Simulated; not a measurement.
## Field gradients of Si3N4 from run to run

Cell of run 1: a COD entry, atoms as given.

Space group P31c (No. 159); a = 7.7523, c = 5.6198 Å, γ = 120.00°.

```csv
site,Wyckoff,site symmetry,x,y,z
Si1,6c,1,0.0821,0.5089,0.6828
Si7,6c,1,0.2563,0.1712,0.4726
N13,2a,3..,0.0000,0.0000,0.5000
N15,2b,3..,0.3333,0.6667,0.6351
N17,6c,1,0.6533,0.6109,0.4592
N23,6c,1,0.3169,0.3198,0.7288
```

One atom of each set is listed.

Relaxed positions (PBE, cell held):

Si1 (0.0823, 0.5118, 0.6863)
Si7 (0.2536, 0.1677, 0.4799)
N13 (0.0000, 0.0000, 0.4810)
N15 (0.3333, 0.6667, 0.6273)
N17 (0.6559, 0.6102, 0.4592)
N23 (0.3164, 0.3186, 0.7270)

All runs are DFT with the program (plane waves and PAW, scalar-relativistic unless spin–orbit coupling is named, Γ-centred meshes, Fermi–Dirac smearing where given) in this cell.

Run 1: PBE, atoms as given; 420 eV, 4×4×5 k-points, smearing 0.02 eV.
Run 2: PBE, atoms relaxed; 420 eV, 4×4×5 k-points, smearing 0.02 eV.
Run 3: r2SCAN, at the relaxed atoms; 500 eV, 4×4×5 k-points, smearing 0.02 eV.

**Question.** What does each run give, and what moves the gradients most?

**Answer.** 

```
run  Si1 V_zz (η)  Si7 V_zz (η)  N13 V_zz (η)  N17 V_zz (η)  N23 V_zz (η)
  1   2.56 (0.98)  -1.73 (0.38)  -5.70 (0.00)  -4.40 (0.17)  -4.20 (0.17)
  2   1.56 (0.95)   0.88 (0.72)  -5.48 (0.00)  -4.52 (0.12)  -4.36 (0.11)
  3   1.59 (0.95)   0.89 (0.76)  -5.59 (0.00)  -4.49 (0.13)  -4.40 (0.11)
```

V_zz in 10²¹ V/m²; 5 of the 6 sets of like atoms are followed. Against run 1, the gradient tensors on these sites move by at most 2.35 in run 2 (Si7), 2.34 in run 3 (Si7). Taken one at a time, the positions of the atoms (as given or relaxed) move the tensors on these sites by up to 2.35 (largest principal value of the change, on Si7), the functional (r2SCAN with its higher cutoff) by 0.11 (N13). On Si7 V_xx and V_yy change places between runs (or their axes turn by over 50°), so η hides a larger change.

In run 1 the atoms aren't at the calculated equilibrium (largest force 2.0 eV/Å). The cell isn't the equilibrium one in runs 1, 2 (calculated pressure 6, 5 GPa), and the entry's cell may itself be off.

Cost: 3 timed runs behind this (inputs of 28 atoms) took 61 s to 2.3 min of wall time each, on one thread of Arm Neoverse V2. Launch command: `dft run input.yaml --threads 1 --pin off --max-ram 2560MiB --backend cpu --events-out ev --progress --plain --runs-dir out`. The hosts were shared with other jobs. The program was a development build.
